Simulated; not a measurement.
Input and command of a calculation (plane waves; scalar-relativistic PAW potentials unless the input names others):

```yaml
crystal:
  lattice:
    - [5.4700937543, 5.4700937543, -5.4700937543]
    - [-5.4700937543, 5.4700937543, 5.4700937543]
    - [5.4700937543, -5.4700937543, 5.4700937543]
  atoms:
    - { symbol: Te, position: [0.5001470893, 0.7496466451, 1.000442171] }
    - { symbol: Si, position: [0.2446173419, 0.7496320477, 0.2510784969] }
    - { symbol: Si, position: [0.0001441071, 0.749661934, 0.500455103] }
    - { symbol: Si, position: [0.5001313019, 1.0002490329, 0.7448357315] }
    - { symbol: Si, position: [0.7508073084, 0.7496265103, 0.7448458177] }
    - { symbol: Si, position: [0.2446233303, 1.0003055371, 1.0004493274] }
    - { symbol: Si, position: [0.006337777, 0.005144454, 0.2559315261] }
    - { symbol: Si, position: [0.5001600973, 0.2496687286, 0.5004606543] }
    - { symbol: Si, position: [0.7556918581, 0.0051823452, 0.5066251174] }
    - { symbol: Si, position: [0.2495164407, 0.2434358937, 0.7497680231] }
    - { symbol: Si, position: [0.0001504556, 0.2496558578, 0.0004394598] }
    - { symbol: Si, position: [0.5001365313, 0.4940499304, 0.251040111] }
    - { symbol: Si, position: [0.7556904439, 0.2558098227, 0.2559384109] }
    - { symbol: Si, position: [0.2494962593, 0.4989885405, 0.4942310135] }
    - { symbol: Si, position: [-0.0060576104, 0.4989562755, 0.7497466691] }
    - { symbol: Si, position: [0.7508164041, 0.4940935703, 0.0004462017] }
    - { symbol: Si, position: [0.2183434695, 0.4678131649, 0.7186187359] }
    - { symbol: Si, position: [0.000435683, 0.4980746977, 0.0004157174] }
    - { symbol: Si, position: [0.751743759, 0.5014967159, 0.2520247597] }
    - { symbol: Si, position: [0.2485273523, 0.749616445, 0.5006807273] }
    - { symbol: Si, position: [0.5001401996, 0.4980652619, 0.500678663] }
    - { symbol: Si, position: [0.0004577197, 0.7496395576, 0.7488797627] }
    - { symbol: Si, position: [0.7819769303, 0.7496029193, 0.0003731671] }
    - { symbol: Si, position: [0.2520395964, 0.0012249463, 0.2520307281] }
    - { symbol: Si, position: [0.5001563703, 0.7496020037, 0.2823006019] }
    - { symbol: Si, position: [-0.0001297826, -0.0021988161, 0.500131991] }
    - { symbol: Si, position: [0.7517358275, 0.0012157964, 0.7522889627] }
    - { symbol: Si, position: [0.2485413037, 0.2498962352, 0.0003931606] }
    - { symbol: Si, position: [0.5001395615, 0.0314752546, 0.0003856693] }
    - { symbol: Si, position: [-0.0001165679, 0.2493436318, 0.2485776835] }
    - { symbol: Si, position: [0.7482691848, 0.2493415647, 0.5001109884] }
    - { symbol: Si, position: [0.5001765196, 0.2499143033, 0.7488702412] }
  host:
    lattice:
      - [0.0, 2.7350468771, 2.7350468771]
      - [2.7350468771, 0.0, 2.7350468771]
      - [2.7350468771, 2.7350468771, 0.0]
    atoms:
      - { symbol: Si, position: [0.75, 0.75, 0.75] }
      - { symbol: Si, position: [0.5, 0.5, 0.5] }
basis:
  ecutwfc: 420
  xc_grid: 2
kpoints:
  mp_grid: { grid: [1, 1, 1], shift: [0.0, 0.0, 0.0] }
hamiltonian:
  xc: pbe
scf:
  occupations: { method: gaussian, width: 0.01 }
  max_iter: 80
output:
  forces: true
  eigenvalues: true
```

```bash
dft run input.yaml --threads 4 --pin off --max-ram 8192MiB --backend cpu --events-out ev --progress --plain --runs-dir out
```

Abridged log:
```
Basis set: ecut = 420 eV, 12839 PW (Γ), exchange–correlation on 128×128×128 points (8 copies of the dense FFT grid, shifted against one another)
Bands: 102, of which v1, the nominal top of the filled ones, is band 70 counted from 1 (69 counted from 0)
Symmetry: 1 space group operations
k-points: 1
SCF iter   1: F=—  HF=-26684.718982 eV  |F-HF|=—  |Δ(HF+E_count)|=         —  Δρ=4.58e-3  dr2=4.37e-1  ethr=1.77e-3  ⟨swp⟩=7.0  Hψ=510  notcnv=0  defer=6
SCF iter   2: F=—  HF=-26684.625365 eV  |F-HF|=—  |Δ(HF+E_count)|=   9.36e-2  Δρ=2.57e-3  dr2=1.28e-1  ethr=3.12e-4  ⟨swp⟩=1.0  Hψ=118  notcnv=0  defer=23
SCF iter   3: F=—  HF=-26684.597104 eV  |F-HF|=—  |Δ(HF+E_count)|=   2.83e-2  Δρ=6.97e-4  dr2=4.81e-3  ethr=9.15e-5  ⟨swp⟩=2.0  Hψ=143  notcnv=0  defer=6
automatic band count: iteration 3 solves 81 bands in place of 102: the levels show a gap, and the empty bands left out lie too high to hold charge; the band table lists the bands solved (type scf.n_extra_bands for more)
SCF iter   4: F=—  HF=-26684.598718 eV  |F-HF|=—  |Δ(HF+E_count)|=   1.61e-3  Δρ=1.50e-4  dr2=4.48e-4  ethr=3.43e-6  ⟨swp⟩=2.0  Hψ=150  notcnv=0  defer=6
SCF iter   5: F=—  HF=-26684.598724 eV  |F-HF|=—  |Δ(HF+E_count)|=   5.90e-6  Δρ=5.19e-5  dr2=1.53e-5  ethr=3.20e-7  ⟨swp⟩=2.0  Hψ=145  notcnv=0  defer=6
SCF iter   6: F=—  HF=-26684.598645 eV  |F-HF|=—  |Δ(HF+E_count)|=   7.84e-5  Δρ=1.48e-5  dr2=1.38e-6  ethr=1.09e-8  ⟨swp⟩=2.0  Hψ=145  notcnv=0  defer=6
SCF iter   7: F=-26684.598649 eV  HF=-26684.598649 eV  |F-HF|=2.62e-8  |Δ(HF+E_count)|=   3.20e-6  Δρ=2.39e-6  dr2=7.62e-8  ethr=7.14e-11  ⟨swp⟩=12.0  Hψ=437  notcnv=0
SCF 1 converged in 7 iterations: F = -26684.598649 eV  dr2 = 7.62e-8
SCF converged after 7 iterations
Free energy (F): -26684.598649 eV
Harris-Foulkes:  -26684.598649 eV  (|F-HF|=2.62e-8)
Internal energy: -26684.598649 eV  (E = F + TS)
E sigma→0 (E₀):  -26684.598649 eV
Fermi energy:    6.765783 eV
--- Forces (eV/Å), atoms counted from 1 ---
  atom   1  Te     0.00113985     0.00056187     0.00115978
  atom   2  Si     0.09158886     0.00884513    -0.00910478
  atom   3  Si    -0.00045270     0.00023411     0.00058419
  atom   4  Si     0.00883927    -0.00872741     0.09266889
  atom   5  Si     0.09188399    -0.00908526     0.00911669
  atom   6  Si     0.00896637     0.09160738    -0.00931140
  atom   7  Si    -0.00885851    -0.00885516    -0.09122561
  atom   8  Si    -0.00030674     0.00055871    -0.00026831
  atom   9  Si    -0.00892319    -0.09153730    -0.00905979
  atom  10  Si    -0.09225488     0.00882842     0.00877672
  atom  11  Si    -0.00034268    -0.00037869     0.00031934
  atom  12  Si    -0.00860330     0.00839404     0.09188479
  atom  13  Si    -0.09164265    -0.00877199    -0.00869516
  atom  14  Si     0.00956580    -0.09246907     0.00940033
  atom  15  Si     0.00901219     0.00917872    -0.09147760
  atom  16  Si    -0.00911209     0.09200780     0.00884224
  atom  17  Si    -0.50956683    -0.50798883    -0.50998308
  atom  18  Si    -0.30582003     0.22090635     0.30570996
  atom  19  Si    -0.22144710    -0.30588678    -0.30640477
  atom  20  Si     0.22149549     0.30661577    -0.30682893
  atom  21  Si    -0.30571478     0.30576719     0.22114819
  atom  22  Si     0.22092589    -0.30616014     0.30578937
  atom  23  Si     0.50879081     0.50806274    -0.50805421
  atom  24  Si    -0.30621456    -0.30601491    -0.22148995
  atom  25  Si     0.50814672    -0.50790363     0.50934020
  atom  26  Si    -0.22122223     0.30525857     0.30528306
  atom  27  Si    -0.30589703    -0.22092013    -0.30619529
  atom  28  Si     0.30659753     0.22145269    -0.30636378
  atom  29  Si    -0.50876488     0.50892004     0.50906418
  atom  30  Si     0.30573740    -0.22138992     0.30571046
  atom  31  Si     0.30610971     0.30551669    -0.22150593
  atom  32  Si     0.30634415    -0.30662852     0.22116875
```

**Question.** What should be changed?

**Answer.** The fault is one k-point for a small cell (kpoints.mp_grid.grid: [3, 3, 3] → [1, 1, 1], the first being the value of the sound run). Setting it back cures it. The run converged all the same, with an energy at zero smearing 112 meV/atom above the reference's, largest force 0.882 eV/Å, gap on the mesh 0.50 eV, so convergence alone doesn't show that an input is right. A reference run on usual settings, whose relaxation ended at this geometry, converged, and the end of its own relaxation has largest force 0.002 eV/Å, no gap on the mesh.

The run took 26 s on 4 threads of Intel(R) Xeon(R) Processor @ 2.10GHz (Emerald Rapids) (shared host), peak memory 0.61 GiB.